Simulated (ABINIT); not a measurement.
# WC (Fm-3m) in ABINIT: reference runs

Reference runs on WC: the cell as given and a disturbed copy.

All numbers are computed with ABINIT 10.8.3 (patched build); they aren't measurements. Logs are shortened: lines on timing, memory, paths and dates and some standing lists are left out, and cuts for length are marked. The log counts tension as positive stress, the text compression.

## Step 1: Starting point

The structure is cubic, space group Fm-3m (No. 225). The conventional cell has a = 4.385 Å, b = 4.385 Å, c = 4.385 Å, α = 90.00°, β = 90.00°, γ = 90.00°. W (site symmetry m-3m) is surrounded by 6 C at 2.19 Å. Around C (site symmetry m-3m) lie 6 W at 2.19 Å.

Measurements of this composition are mostly on another form, of space group No. 187.

## Step 2: Single point, PBE

Input file run.abi:

```
pp_dirpath "./"
pseudos "W.GGA_PBE-JTH.xml, C.GGA_PBE-JTH.xml"

acell 3.1009234508 3.1009234508 3.1009234508 Angstrom
rprim
     0.0000000000     0.7071067812     0.7071067812
     0.7071067812     0.0000000000     0.7071067812
     0.7071067812     0.7071067812     0.0000000000
ntypat 2
znucl 74 6
natom 2
typat 1 2
xred
     0.0000000000     0.0000000000     0.0000000000
     0.5000000000     0.5000000000     0.5000000000

ecut 19.0
pawecutdg 38.0
pawxcdev 0

kptopt 1
ngkpt 10 10 10
nshiftk 1
shiftk 0.0 0.0 0.0

ixc 11

nband 13
occopt 3
tsmear 0.05 eV

nstep 100
tolvrs 1.0e-9

iomode 3
prtwf 0
prtden 0
prteig 0
prtebands 0
```

Potentials or basis: JTH PAW PBE v2.0.

On the command line:

```bash
$ abinit run.abi > log 2>&1
```

run.abo:

```text
.Version 10.8.3 of ABINIT
 Symmetries : space group Fm -3 m (#225); Bravais cF (face-center cubic)
================================================================================
 Values of the parameters that define the memory need of the present run
     intxc =       0    ionmov =       0      iscf =      17    lmnmax =      18
     lnmax =       6     mgfft =      24  mpssoang =       3    mqgrid =    3001
     natom =       2  nloc_mem =       2    nspden =       1   nspinor =       1
    nsppol =       1      nsym =      48    n1xccc =       1    ntypat =       2
    occopt =       3   xclevel =       2
       mpw =         571          nfft =       13824          nkpt =          47
 PAW method is used; the additional fine FFT grid is defined by:
   mgfftf=        36    nfftf =     46656
================================================================================
================================================================================

--------------------------------------------------------------------------------
------------- Echo of variables that govern the present computation ------------
--------------------------------------------------------------------------------
 -outvars: echo values of preprocessed input variables --------
            acell      5.8598960594E+00  5.8598960594E+00  5.8598960594E+00 Bohr
              amu      1.83850000E+02  1.20110000E+01
             ecut      1.90000000E+01 Hartree
              ixc          11
         kptrlatt       10    0    0      0   10    0      0    0   10
          kptrlen      5.85989606E+01
            natom           2
            nband          13
            ngfft          24      24      24
          ngfftdg          36      36      36
             nkpt          47
            nstep         100
             nsym          48
           ntypat           2
           occopt           3
        pawecutdg      3.80000000E+01 Hartree
         pawxcdev           0
           prtden           0
        prtebands           0
           prteig           0
            prtwf           0
            rprim      0.0000000000E+00  7.0710678120E-01  7.0710678120E-01
                       7.0710678120E-01  0.0000000000E+00  7.0710678120E-01
                       7.0710678120E-01  7.0710678120E-01  0.0000000000E+00
          spgroup         225
           tolvrs      1.00000000E-09
           tsmear      1.83746611E-03 Hartree
            typat      1  2
           useylm           1
           xangst      0.0000000000E+00  0.0000000000E+00  0.0000000000E+00
                       2.1926840000E+00  2.1926840000E+00  2.1926840000E+00
            xcart      0.0000000000E+00  0.0000000000E+00  0.0000000000E+00
                       4.1435722407E+00  4.1435722407E+00  4.1435722407E+00
             xred      0.0000000000E+00  0.0000000000E+00  0.0000000000E+00
                       5.0000000000E-01  5.0000000000E-01  5.0000000000E-01
            znucl       74.00000    6.00000

================================================================================

 chkinp: Checking input parameters for consistency.

================================================================================
== DATASET  1 ==================================================================

--- !DatasetInfo
iteration_state: {dtset: 1, }
dimensions: {natom: 2, nkpt: 47, mband: 13, nsppol: 1, nspinor: 1, nspden: 1, mpw: 571, }
cutoff_energies: {ecut:  19.0, pawecutdg:  38.0, }
electrons: {nelect:   1.80000000E+01, charge:   0.00000000E+00, occopt:   3.00000000E+00, tsmear:   1.83746611E-03, }
meta: {optdriver: 0, ionmov: 0, optcell: 0, iscf: 17, paral_kgb: 0, }
...

 Exchange-correlation functional for the present dataset will be:
  GGA: Perdew-Burke-Ernzerhof functional - ixc=11
  J.P.Perdew, K.Burke, M.Ernzerhof, PRL 77, 3865 (1996)

 Real(R)+Recip(G) space primitive vectors, cartesian coordinates (Bohr,Bohr^-1):
 R(1)=  0.0000000  4.1435722  4.1435722  G(1)= -0.1206688  0.1206688  0.1206688
 R(2)=  4.1435722  0.0000000  4.1435722  G(2)=  0.1206688 -0.1206688  0.1206688
 R(3)=  4.1435722  4.1435722  0.0000000  G(3)=  0.1206688  0.1206688 -0.1206688
 Unit cell volume ucvol=  1.4228357E+02 bohr^3
 Angles (23,13,12)=  6.00000000E+01  6.00000000E+01  6.00000000E+01 degrees

 Coarse grid specifications (used for wave-functions):

 getcut: wavevector=  0.0000  0.0000  0.0000  ngfft=  24  24  24
         ecut(hartree)=     19.000   => boxcut(ratio)=   2.08727

 Fine grid specifications (used for densities):

 getcut: wavevector=  0.0000  0.0000  0.0000  ngfft=  36  36  36
         ecut(hartree)=     38.000   => boxcut(ratio)=   2.21389

 getcut : COMMENT -
  Note that boxcut > 2.2 ; recall that boxcut=Gcut(box)/Gcut(sphere) = 2
  is sufficient for exact treatment of convolution.
  Such a large boxcut is a waste : you could raise ecut
  e.g. ecut=   46.562355 Hartrees makes boxcut=2

--- Pseudopotential description ------------------------------------------------
- pspini: atom type   1  psp file is ./W.GGA_PBE-JTH.xml
 Pseudopotential format is: paw10
 basis_size (lnmax)=  6 (lmn_size= 18), orbitals=   0   0   1   1   2   2
 Spheres core radius: rc_sph= 2.41188978
 Shapefunction is BESSEL type: shapef(r,l)=aa(1,l)*jl(q(1,l)*r)+aa(2,l)*jl(q(2,l)*r)
 Radius for shape functions =  2.10354610
 Compensation charge density is not taken into account in XC energy/potential

- pspini: atom type   2  psp file is ./C.GGA_PBE-JTH.xml
 Pseudopotential format is: paw10
 basis_size (lnmax)=  4 (lmn_size=  8), orbitals=   0   0   1   1
 Spheres core radius: rc_sph= 1.50736703
 Shapefunction is SIN type: shapef(r)=[sin(pi*r/rshp)/(pi*r/rshp)]**2
 Radius for shape functions =  1.30052589
 Compensation charge density is not taken into account in XC energy/potential

   9.26042540E+02                                ecore*ucvol(ha*bohr**3)
--------------------------------------------------------------------------------

================================================================================

--- !BeginCycle
iteration_state: {dtset: 1, }
solver: {iscf: 17, nstep: 100, nline: 4, wfoptalg: 10, }
tolerances: {tolvrs: 1.00E-09, }
...

     iter   Etot(hartree)      deltaE(h)  residm     nres2
 ETOT  1  -72.384217193500    -7.238E+01 1.496E+01 9.583E+00
 ETOT  2  -74.794720175839    -2.411E+00 5.873E-02 1.302E+01
 ETOT  3  -74.761243543280     3.348E-02 1.467E-02 1.777E+00
 ETOT  4  -74.759600674423     1.643E-03 3.871E-03 7.732E-01
 ETOT  5  -74.757602568656     1.998E-03 1.482E-03 8.351E-02
 ETOT  6  -74.757787024204    -1.845E-04 4.460E-04 9.220E-02
 ETOT  7  -74.757582056678     2.050E-04 4.038E-04 2.609E-03
 ETOT  8  -74.757598275839    -1.622E-05 1.537E-03 1.875E-03
 ETOT  9  -74.757597463309     8.125E-07 9.685E-04 1.615E-03
 ETOT 10  -74.757592985885     4.477E-06 9.312E-05 1.771E-04
 ETOT 11  -74.757593239476    -2.536E-07 7.024E-05 1.132E-04
 ETOT 12  -74.757593272548    -3.307E-08 6.003E-05 1.064E-04
 ETOT 13  -74.757593092062     1.805E-07 2.914E-05 5.188E-06
 ETOT 14  -74.757593097780    -5.718E-09 4.325E-05 4.967E-06
 ETOT 15  -74.757593095211     2.569E-09 1.193E-05 3.277E-06
 ETOT 16  -74.757593087856     7.355E-09 2.924E-05 1.057E-07
 ETOT 17  -74.757593088395    -5.397E-10 4.822E-06 9.131E-08
 ETOT 18  -74.757593088272     1.237E-10 1.917E-05 1.908E-09
 ETOT 19  -74.757593088283    -1.164E-11 2.486E-06 5.065E-09
 ETOT 20  -74.757593088276     7.802E-12 1.248E-05 7.421E-11

 At SCF step   20       nres2   =  7.42E-11 < tolvrs=  1.00E-09 =>converged.

 Cartesian components of stress tensor (hartree/bohr^3)
  sigma(1 1)=  3.15551721E-05  sigma(3 2)=  0.00000000E+00
  sigma(2 2)=  3.15551721E-05  sigma(3 1)=  0.00000000E+00
  sigma(3 3)=  3.15551721E-05  sigma(2 1)=  0.00000000E+00

--- !ResultsGS
iteration_state: {dtset: 1, }
comment   : Summary of ground state results
lattice_vectors:
- [  0.0000000,   4.1435722,   4.1435722, ]
- [  4.1435722,   0.0000000,   4.1435722, ]
- [  4.1435722,   4.1435722,   0.0000000, ]
lattice_lengths: [   5.85990,    5.85990,    5.85990, ]
lattice_angles: [ 60.000,  60.000,  60.000, ] # degrees, (23, 13, 12)
lattice_volume:   1.4228357E+02
convergence: {deltae:  7.802E-12, res2:  7.421E-11, residm:  1.248E-05, diffor: null, }
etotal    :  -7.47575931E+01
entropy   :   0.00000000E+00
fermie    :   4.17700707E-01
cartesian_stress_tensor: # hartree/bohr^3
- [  3.15551721E-05,   0.00000000E+00,   0.00000000E+00, ]
- [  0.00000000E+00,   3.15551721E-05,   0.00000000E+00, ]
- [  0.00000000E+00,   0.00000000E+00,   3.15551721E-05, ]
pressure_GPa:  -9.2839E-01
xred      :
- [  0.0000E+00,   0.0000E+00,   0.0000E+00,  W]
- [  5.0000E-01,   5.0000E-01,   5.0000E-01,  C]
cartesian_forces: # hartree/bohr
- [ -0.00000000E+00,  -0.00000000E+00,  -0.00000000E+00, ]
- [ -0.00000000E+00,  -0.00000000E+00,  -0.00000000E+00, ]
force_length_stats: {min:   0.00000000E+00, max:   0.00000000E+00, mean:   0.00000000E+00, }
...

 Integrated electronic density in atomic spheres:
 ------------------------------------------------
 Atom  Sphere_radius  Integrated_density
    1        2.41189         11.78123313
    2        1.50737          2.49232165

================================================================================

 ----iterations are completed or convergence reached----

 Mean square residual over all n,k,spin=   22.161E-09; max=  12.483E-06
 reduced coordinates (array xred) for    2 atoms
       0.000000000000      0.000000000000      0.000000000000
       0.500000000000      0.500000000000      0.500000000000
 rms dE/dt=  0.0000E+00; max dE/dt=  0.0000E+00; dE/dt below (all hartree)
    1       0.000000000000      0.000000000000      0.000000000000
    2       0.000000000000      0.000000000000      0.000000000000

 cartesian coordinates (angstrom) at end:
    1      0.00000000000000     0.00000000000000     0.00000000000000
    2      2.19268400004278     2.19268400004278     2.19268400004278

 cartesian forces (hartree/bohr) at end:
    1     -0.00000000000000    -0.00000000000000    -0.00000000000000
    2     -0.00000000000000    -0.00000000000000    -0.00000000000000
 frms,max,avg= 0.0000000E+00 0.0000000E+00   0.000E+00  0.000E+00  0.000E+00 h/b

 cartesian forces (eV/Angstrom) at end:
    1     -0.00000000000000    -0.00000000000000    -0.00000000000000
    2     -0.00000000000000    -0.00000000000000    -0.00000000000000
 frms,max,avg= 0.0000000E+00 0.0000000E+00   0.000E+00  0.000E+00  0.000E+00 e/A
 length scales=  5.859896059417  5.859896059417  5.859896059417 bohr
              =  3.100923450800  3.100923450800  3.100923450800 angstroms
 Fermi (or HOMO) energy (hartree) =   0.41770   Average Vxc (hartree)=  -0.49525
 Eigenvalues (hartree) for nkpt=  47  k points:
 kpt#   1, nband= 13, wtk=  0.00100, kpt=  0.0000  0.0000  0.0000 (reduced coord)
  -2.35736   -1.03385   -1.03385   -1.03385   -0.16550    0.31482    0.31482    0.31482
   0.37706    0.37706    0.37706    0.38077    0.38077
      occupation numbers for kpt#   1
   2.00000    2.00000    2.00000    2.00000    2.00000    2.00000    2.00000    2.00000
   2.00000    2.00000    2.00000    2.00000    2.00000
 prteigrs : prtvol=0 or 1, do not print more k-points.

--- !EnergyTerms
iteration_state     : {dtset: 1, }
comment             : Components of total free energy in Hartree
kinetic             :  1.01630115469234E+01
hartree             :  1.05962745449124E+01
xc                  : -9.82472877708296E+00
Ewald energy        : -6.60083123481053E+01
psp_core            :  6.50842938202504E+00
local_psp           : -3.04390240183433E+01
PAW spherical_terms :  4.24699417631547E+00
internal            : -7.47573554933552E+01
'-kT*entropy'       : -2.38190573532723E-04
total_energy        : -7.47575936839287E+01
total_energy_eV     : -2.03425775655349E+03
...

--- !EnergyTermsDC
iteration_state     : {dtset: 1, }
comment             : '"Double-counting" decomposition of free energy'
band_energy         : -9.20635140118685E+00
Ewald energy        : -6.60083123481053E+01
psp_core            :  6.50842938202504E+00
xc_dc               : -1.39313857179539E+01
PAW spherical_terms :  7.88026518751907E+00
internal            : -7.47573548977020E+01
'-kT*entropy'       : -2.38190573532723E-04
total_energy_dc     : -7.47575930882756E+01
total_energy_dc_eV  : -2.03425774034495E+03
...

--- !EnergyTermsWithPAWCore
iteration_state     : {dtset: 1, }
comment             : 'Components of total free energy, including PAW core contributions'
Total energy        : -1.61810138322493E+04
Total energy DC     : -1.61810138316537E+04
Total energy (eV)   : -4.40307817240898E+05
Total energy DC (eV): -4.40307817224689E+05
...

 Cartesian components of stress tensor (hartree/bohr^3)
  sigma(1 1)=  3.15551721E-05  sigma(3 2)=  0.00000000E+00
  sigma(2 2)=  3.15551721E-05  sigma(3 1)=  0.00000000E+00
  sigma(3 3)=  3.15551721E-05  sigma(2 1)=  0.00000000E+00

-Cartesian components of stress tensor (GPa)         [Pressure= -9.2839E-01 GPa]
- sigma(1 1)=  9.28385216E-01  sigma(3 2)=  0.00000000E+00
- sigma(2 2)=  9.28385216E-01  sigma(3 1)=  0.00000000E+00
- sigma(3 3)=  9.28385216E-01  sigma(2 1)=  0.00000000E+00

== END DATASET(S) ==============================================================
================================================================================

 -outvars: echo values of variables after computation  --------
            acell      5.8598960594E+00  5.8598960594E+00  5.8598960594E+00 Bohr
           etotal     -7.4757593088E+01
            fcart     -0.0000000000E+00 -0.0000000000E+00 -0.0000000000E+00
                      -0.0000000000E+00 -0.0000000000E+00 -0.0000000000E+00
            rprim      0.0000000000E+00  7.0710678120E-01  7.0710678120E-01
                       7.0710678120E-01  0.0000000000E+00  7.0710678120E-01
                       7.0710678120E-01  7.0710678120E-01  0.0000000000E+00
           strten      3.1555172109E-05  3.1555172109E-05  3.1555172109E-05
                       0.0000000000E+00  0.0000000000E+00  0.0000000000E+00
           xangst      0.0000000000E+00  0.0000000000E+00  0.0000000000E+00
                       2.1926840000E+00  2.1926840000E+00  2.1926840000E+00
             xred      0.0000000000E+00  0.0000000000E+00  0.0000000000E+00
                       5.0000000000E-01  5.0000000000E-01  5.0000000000E-01
 Calculation completed.
```

Wall time 19 s (1 thread of Arm Neoverse V2, shared host); peak memory 0.1 GiB.

Results:

| Property | Result |
| --- | --- |
| Free energy | -2034.2577 eV |
| Pressure | -0.9 GPa |
| Band gap on the k mesh | none (metal or under the smearing width) |
| Valence electrons inside the program's atomic spheres | W 11.78; C 2.49 |

Levels at points of the mesh, in eV from the Fermi level:
```tsv
k point	band 6	band 7	band 8	band 9	band 10	band 11	band 12	band 13
(0.00, 0.00, 0.00)	-2.80	-2.80	-2.80	-1.11	-1.11	-1.11	-1.01	-1.01
(0.50, 0.00, 0.00)	-9.84	-6.63	-6.63	0.99	0.99	2.27	4.90	8.72
(0.50, 0.50, 0.00)	-5.82	-5.65	-2.55	-2.55	0.81	2.22	2.22	5.38
```

The run has no spin-orbit coupling, so splittings on W are missing.

## Step 3: Single point, PBE (atoms moved at random, drawn with an rms of 0.05 Å)

Input file run.abi:

```
# Pseudopotentials
pp_dirpath "./"
pseudos "W.GGA_PBE-JTH.xml, C.GGA_PBE-JTH.xml"

# Structure
acell 5.8598960554 5.8598960554 5.8598960554
rprim
     0.0000000000     0.7071067812     0.7071067812
     0.7071067812     0.0000000000     0.7071067812
     0.7071067812     0.7071067812     0.0000000000
ntypat 2
znucl 74 6
natom 2
typat 1 2
xred
    -0.0174180000    -0.0048180000     0.0027980000
     0.5174460000     0.5059440000     0.4867750000
chkprim 0
chksymtnons 0
tolsym 1.0e-6

# Plane-wave basis
ecut 19.0
pawecutdg 38.0
pawxcdev 0

# k points
kptopt 1
ngkpt 10 10 10
nshiftk 1
shiftk 0.0 0.0 0.0

# Exchange and correlation
ixc 11

# Bands and occupations
nband 13
occopt 3
tsmear 0.05 eV

# SCF cycle
nstep 100
tolvrs 1.0e-9

# Output
iomode 3
prtwf 0
prtden 0
prteig 0
prtebands 0
enunit 1
```

Potentials or basis: JTH PAW PBE v2.0.

On the command line:

```bash
$ abinit run.abi > log 2>&1
```

Wall time 1.9 min (1 thread of Arm Neoverse V2, shared host); peak memory 0.22 GiB.

It converged, with:

```yaml
Free_energy: -2034.2176 eV
Pressure: 1.0 GPa
Largest_force: 0.743 eV/Å
Band_gap_on_the_k_mesh: none (metal or under the smearing width)
Valence_electrons_inside_the_program's_atomic_spheres: W 11.81; C 2.49
```

Forces in eV/Å, atoms in the order of the input:
```
W   -0.083  0.292  0.678
C    0.083 -0.292 -0.678
```

Stress tensor (GPa, compression positive):
```
-1.03 -0.02  0.01
-0.02 -0.18 -0.03
 0.01 -0.03  4.27
```

Levels at points of the mesh, in eV from the Fermi level:
```
           k point  band 5  band 6  band 7  band 8  band 9  band 10  band 11  band 12  band 13
(0.00, 0.00, 0.00)  -15.84   -3.08   -3.05   -2.77   -2.05    -1.22    -0.73    -0.48     0.10
(0.50, 0.00, 0.00)  -11.33   -9.74   -6.61   -6.60    1.00     1.05     2.32     4.87     8.60
(0.00, 0.50, 0.00)  -11.27   -9.80   -6.58   -6.53    0.99     1.02     2.28     4.70     8.44
(0.50, 0.50, 0.00)  -13.60   -5.82   -5.59   -2.55   -2.49     0.88     2.24     2.24     5.15
(0.00, 0.00, 0.50)  -11.28   -9.80   -6.58   -6.54    0.99     1.02     2.29     4.72     8.59
(0.50, 0.00, 0.50)  -13.60   -5.94   -5.62   -2.62   -2.33     0.98     2.24     2.25     5.39
(0.00, 0.50, 0.50)  -13.60   -5.97   -5.63   -2.65   -2.29     1.00     2.25     2.25     5.44
(0.50, 0.50, 0.50)  -11.31   -9.76   -6.61   -6.57    0.99     1.04     2.30     4.82     8.58
```

Spin-orbit coupling is left out, which matters for the levels of W.
